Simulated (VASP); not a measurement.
Crystal: ThRu2.

```xyz
6
Lattice="0.0000 3.8260 3.8260 3.8260 0.0000 3.8260 3.8260 3.8260 0.0000" Properties=species:S:1:pos:R:3 pbc="T T T"
Th    5.7390    5.7390    5.7390
Th    3.8260    3.8260    3.8260
Ru    2.8695    0.9565    2.8695
Ru    2.8695    2.8695    0.9565
Ru    0.9565    2.8695    2.8695
Ru    0.9565    0.9565    0.9565
```

```yaml
Program: VASP 6.6.1
Task: single point
Functional: PBE
Potentials_or_basis: VASP PAW PBE potentials, release 64 (Th, Ru_pv)
Cutoff: 520 eV
k_mesh: 6 × 6 × 6
Occupations: fermi-dirac, width 0.05 eV
Spin: no spin polarisation
```

On this cell: pressure 1.2 GPa; largest force zero by symmetry; band gap on the k mesh none (metal or under the smearing width).

The same run follows on a disturbed copy (atoms moved at random, drawn with an rms of 0.05 Å):

```
Th Ru
1.0
     0.00000    3.82600    3.82600
     3.82600    0.00000    3.82600
     3.82600    3.82600    0.00000
Th Ru
2 4
Direct
  0.74222 0.75116 0.75260
  0.50492 0.49550 0.50311
  0.11183 0.64013 0.11664
  0.12230 0.10985 0.62631
  0.62905 0.12376 0.12057
  0.12934 0.12336 0.13165
```

Question: What does the disturbed cell give?

Answer: The energy (extrapolated to zero smearing) moves by +12.0 meV/atom; pressure 1.9 GPa; largest force 0.724 eV/Å; band gap on the k mesh none (metal or under the smearing width).

Forces in eV/Å, atoms in the order of the input:
```
Th  -0.267  0.117 -0.081
Th  -0.137 -0.325 -0.285
Ru  -0.158  0.655 -0.265
Ru   0.187 -0.077  0.594
Ru   0.495 -0.138  0.009
Ru  -0.121 -0.232  0.027
```

Stress tensor (GPa, compression positive):
```
 1.93  0.06  0.12
 0.06  1.96 -0.13
 0.12 -0.13  1.79
```

Caveats: spin-orbit coupling is left out, which moves the levels of the heavy elements.

Time and hardware: of two timed runs behind this (PBE single point; inputs of 6 atoms), the shorter took 3.5 min of wall time and the longer 17 min, on one MPI rank of Intel Xeon Platinum 8559C (Emerald Rapids). Launch command: `mpirun -np 1 vasp_std > vasp.out`. The hosts were shared with other jobs.
